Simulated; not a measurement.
# ThGa₂

Computed with an electronic-structure code (plane waves, PAW, 420 eV cutoff): PBE, scalar-relativistic, no spin polarisation, 10×10×10 k-mesh, Gaussian smearing of 0.05 eV; PAW files: the program's generated set soft_2.

```
Th Ga
1.0
    -2.13570    2.13570    7.37264
     2.13570   -2.13570    7.37264
     2.13570    2.13570   -7.37264
Th Ga
2 4
Direct
  0.00000 0.00000 0.00000
  0.75000 0.25000 0.50000
  0.41673 0.41673 0.00000
  0.16673 0.66673 0.50000
  0.33327 0.83327 0.50000
  0.58327 0.58327 0.00000
```

The chain of runs began from a cell as deposited in COD, expanded in volume.

Cell and atoms are those of this level's equilibrium.

The cell has space group I4_1/amd (read at 0.01 Å). In it the stress is -0.03, -0.03, 0.06, 0.00, 0.00, 0.00 GPa, so the shape isn't fully relaxed, and the largest force component 0.002 eV/Å. Each change below starts from this cell, without further relaxation. Stress is in GPa, positive in compression, in the order xx, yy, zz, yz, xz, xy; energies are counted from the cell above and are free energies with the smearing's entropy, which match forces and stress in a metal.

Q: What happens when atom 1 (Th) is moved by 0.12 Å along y?

A: The energy changes by 49.4 meV per cell, and the force on it along the shift is -0.823 eV/Å (−F/u = 6.86 eV/Å²). Stress: 0.23, 0.14, 0.22, -0.23, 0.00, 0.00.
| atom | Fx (eV/Å) | Fy | Fz |
| --- | --- | --- | --- |
| Th1 | 0.000 | -0.823 | 0.023 |
| Th2 | 0.000 | 0.123 | -0.010 |
| Ga3 | 0.000 | 0.242 | -0.028 |
| Ga4 | 0.000 | 0.028 | -0.001 |
| Ga5 | 0.000 | 0.127 | -0.020 |
| Ga6 | 0.000 | 0.303 | 0.035 |
In a harmonic crystal the energy would rise by −½F·u = ½ × 6.86 × 0.12² eV = 49.4 meV, which matches.

Q: What happens when atom 6 (Ga) is moved by 0.12 Å along z?

A: The energy changes by 69.7 meV per cell, and the force on it along the shift is -1.126 eV/Å (−F/u = 9.39 eV/Å²). Stress: 0.00, 0.93, -0.35, 0.00, 0.00, 0.00.
| atom | Fx (eV/Å) | Fy | Fz |
| --- | --- | --- | --- |
| Th1 | 0.000 | 0.000 | 0.075 |
| Th2 | 0.000 | 0.000 | 0.260 |
| Ga3 | 0.000 | 0.000 | 0.483 |
| Ga4 | 0.000 | 0.000 | 0.257 |
| Ga5 | 0.000 | 0.000 | 0.051 |
| Ga6 | 0.000 | 0.000 | -1.126 |
In a harmonic crystal the energy would rise by −½F·u = ½ × 9.39 × 0.12² eV = 67.6 meV, close to the run's value; the rest is anharmonic or numerical.

Q: What stress follows from an engineering strain of -1 % in xx, atoms carried along?

A: 1.59, 0.65, 0.62, 0.00, 0.00, 0.00 GPa; the energy changes by 6.5 meV per cell.
```tsv
atom	Fx (eV/Å)	Fy	Fz
Th1	0.000	0.000	-0.027
Th2	0.000	0.000	0.027
Ga3	0.000	0.000	0.055
Ga4	0.000	0.000	-0.008
Ga5	0.000	0.000	-0.055
Ga6	0.000	0.000	0.008
```
The change of the stress over the strain gives a clamped-atom stiffness of about 162 GPa for this component, a secant value that lies under the elastic constant in tension and over it in compression, by several per cent for each per cent of strain.
In a harmonic crystal the energy would rise by V(½Cε² − σ₀ε), with σ₀ the stress of the unstrained cell, = 6.5 meV, which matches.

Q: What stress follows from an engineering strain of -2 % in xy, atoms carried along?

A: 0.03, 0.03, 0.09, 0.00, 0.00, 1.68 GPa; the energy changes by 14.1 meV per cell.
The change of the stress over the strain gives a clamped-atom stiffness of about 84 GPa for this component.
In a harmonic crystal the energy would rise by V(½Cε² − σ₀ε), with σ₀ the stress of the unstrained cell, = 14.1 meV, which matches.

Q: All atoms and the cell are disturbed at random:
```
CELL_PARAMETERS angstrom
-2.12724 2.08854 7.43376
2.12077 -2.20478 7.46556
2.11757 2.19511 -7.46744
ATOMIC_POSITIONS crystal
Th 0.98615 0.00711 0.00478
Th 0.74960 0.26271 0.49950
Ga 0.42902 0.40564 0.00908
Ga 0.16293 0.68327 0.52719
Ga 0.34102 0.82099 0.49854
Ga 0.58128 0.57029 0.96090
```
Give the energy change, the stress and the forces.

A: 388.6 meV per cell; stress 0.60, 3.14, -1.56, 0.56, -0.02, 0.08 GPa.
| atom | Fx (eV/Å) | Fy | Fz |
| --- | --- | --- | --- |
| Th1 | -0.373 | 0.341 | 0.408 |
| Th2 | -0.278 | 0.343 | -0.469 |
| Ga3 | 0.120 | -0.349 | 1.139 |
| Ga4 | 0.202 | -0.846 | 1.111 |
| Ga5 | 0.320 | -0.310 | -0.500 |
| Ga6 | 0.008 | 0.822 | -1.688 |

Q: All atoms and the cell are disturbed at random:
```
CELL_PARAMETERS angstrom
-2.09171 2.08011 7.29304
2.14250 -2.11938 7.31912
2.15789 2.18556 -7.30441
ATOMIC_POSITIONS crystal
Th 0.00740 0.00511 0.01092
Th 0.74041 0.24279 0.49195
Ga 0.41050 0.42560 0.99766
Ga 0.17625 0.65568 0.51089
Ga 0.33655 0.83568 0.49524
Ga 0.57889 0.58514 0.99335
```
Give the energy change, the stress and the forces.

A: 228.7 meV per cell; stress 0.43, 1.55, 1.45, -0.39, -0.77, -2.45 GPa.
| atom | Fx (eV/Å) | Fy | Fz |
| --- | --- | --- | --- |
| Th1 | -0.039 | -0.339 | -0.112 |
| Th2 | -0.030 | 0.269 | 0.537 |
| Ga3 | -0.375 | 0.114 | -0.303 |
| Ga4 | 0.074 | -1.097 | 1.256 |
| Ga5 | 0.337 | 0.054 | -0.927 |
| Ga6 | 0.032 | 0.999 | -0.451 |

Spin–orbit coupling, which matters for such heavy elements, is left out.

Time and hardware: 7 timed runs behind this (PBE single point; inputs of 6 atoms) needed 18 to 94 s of wall time each (median 74 s), on 4 threads of Arm Neoverse V1. Launch command: `dft run input.yaml --threads 4 --pin off --max-ram 8192MiB --backend cpu --events-out ev --progress --plain --runs-dir out`. The hosts were shared with other jobs. The program was a development build.
